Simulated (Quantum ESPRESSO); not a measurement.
**BiO in Quantum ESPRESSO: the effect of dispersion**

BiO:

```xyz
2
Lattice="1.9999 1.1546 3.1223 -1.9999 1.1546 3.1223 0.0000 -2.3093 3.1223" Properties=species:S:1:pos:R:3 pbc="T T T"
Bi    0.0000    0.0000    0.0681
O     0.0000    0.0000    2.5078
```

The cell comes from a database or a generator and needn't be the stable form of this composition.

Alike in all runs:

```yaml
Program: Quantum ESPRESSO 7.5
Task: phonons
Potentials_or_basis: GBRV 1.5 PBE
Cutoff: 612 eV
Density_cutoff: 4898 eV
k_mesh: 6 × 6 × 6
Occupations: cold, width 0.2 eV
Spin: no spin polarisation
```

Each run relaxes the cell or the atoms first.

**Question.** One run gave: relaxed volume 21.21 Å³/atom; highest phonon frequency 182 cm⁻¹. Which dispersion did it use?
A. rev-vdW-DF2
B. none
C. D2
D. rVV10
E. D3(BJ) two-body

**Answer.** E.

```csv
dispersion,functional,relaxed volume (Å³/atom),highest phonon frequency (cm⁻¹)
none,PBE,21.77,171
D2,PBE,21.42,177
D3(BJ) two-body,PBE,21.21,182
rVV10,rPW86PBE,22.00,180
rev-vdW-DF2,rev-vdW-DF2,21.44,179
```

Caveats: the mesh is thin for the phonons of a metal; an odd number of electrons without spin polarisation forces a metal; a magnetic or distorted state may lie lower; the cell relaxed to another space group than the one typed (some runs); pairwise dispersion overbinds metals, which lowers pressure and volume (some runs); the potentials were made for another functional, which shifts forces and pressure (some runs).

Time and hardware: 5 timed runs behind this took 2.9 to 8.8 min of wall time each (median 4 min), on one thread of AMD EPYC 9R45 (Zen 5). For example: PBE+D2 phonon run, 3.6 min; PBE phonon run, 4 min; rev-vdW-DF2 phonon run, 8.8 min. Each time covers all that its run computed. The hosts were shared with other jobs.
